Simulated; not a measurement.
A plane-wave DFT run (scalar-relativistic PAW potentials unless the input names others): input and command.

```yaml
crystal:
  lattice:
    - [0.0, 0.0, -6.3046430411]
    - [-5.7661004008, -3.3290596185, 0.0]
    - [1.0e-10, 6.6581192371, 0.0]
  atoms:
    - { symbol: Zn, position: [0.9997333264, 0.6666666667, 0.6666666667] }
    - { symbol: Zn, position: [0.9997333264, 1.0, 0.3333333333] }
    - { symbol: Zn, position: [0.9997333264, 0.3333333333, 1.0] }
    - { symbol: Zn, position: [0.4997333264, 0.3333333333, 0.3333333333] }
    - { symbol: Zn, position: [0.4997333264, 0.6666666667, 1.0] }
    - { symbol: Zn, position: [0.4997333264, 1.0, 0.6666666667] }
    - { symbol: S, position: [0.6252666736, 0.6666666667, 0.6666666667] }
    - { symbol: S, position: [0.6252666736, 1.0, 0.3333333333] }
    - { symbol: S, position: [0.6252666736, 0.3333333333, 1.0] }
    - { symbol: S, position: [0.1252666736, 0.3333333333, 0.3333333333] }
    - { symbol: S, position: [0.1252666736, 0.6666666667, 1.0] }
    - { symbol: S, position: [0.1252666736, 1.0, 0.6666666667] }
basis:
  ecutwfc: 420
  xc_grid: 2
kpoints:
  mp_grid: { grid: [2, 2, 2], shift: [0.0, 0.0, 0.0] }
hamiltonian:
  xc: pbe
scf:
  occupations: { method: gaussian, width: 0.01 }
  max_iter: 2
output:
  forces: true
  eigenvalues: true
  stress: true
```

```bash
dft run input.yaml --threads 4 --pin off --max-ram 8192MiB --backend cpu --events-out ev --progress --plain --runs-dir out
```

Abridged log:
```
Basis set: ecut = 420 eV, 4737 PW (Γ), exchange–correlation on 90×90×90 points (8 copies of the dense FFT grid, shifted against one another)
Bands: 66, of which v1, the nominal top of the filled ones, is band 54 counted from 1 (53 counted from 0)
Symmetry: 36 space group operations
k-points: 4 of 8
SCF iter   1: F=—  HF=-25336.303375 eV  |F-HF|=—  |Δ(HF+E_count)|=         —  Δρ=4.83e-4  dr2=4.32e-4  ethr=1.77e-3  ⟨swp⟩=8.0  Hψ=2631  notcnv=0
SCF iter   2: F=—  HF=-25336.303069 eV  |F-HF|=—  |Δ(HF+E_count)|=   3.06e-4  Δρ=2.50e-4  dr2=1.04e-4  ethr=4.00e-7  ⟨swp⟩=3.2  Hψ=1188  notcnv=0
```

Q: Find the fault.

A: The fault is too few SCF iterations (scf.max_iter: not typed → 2, the first being the value of the sound run). Setting it back cures it. The log, from which this was withheld above, says: «Error: did not converge after 2 iterations: dr2 = 1.04e-4 (threshold 1.00e-7), under the density mixer `msr1`, which `scf.mixing.algorithm: auto` chose by the deck's other keys (type `scf.mixing.algorithm: msr1` to keep it); raise `scf.max_iter`, which need not help a stalled SCF, or adjust the mixing (`scf.mixing`) or, under a smearing, its width (`scf.occupations.width` …» The run stopped without converging. A reference run from the same start on usual settings converged with pressure -0.03 GPa, largest force 0.003 eV/Å, gap on the mesh 2.08 eV.

The run took 0.86 s on 4 threads of Arm Neoverse V1 (shared host), peak memory 0.56 GiB.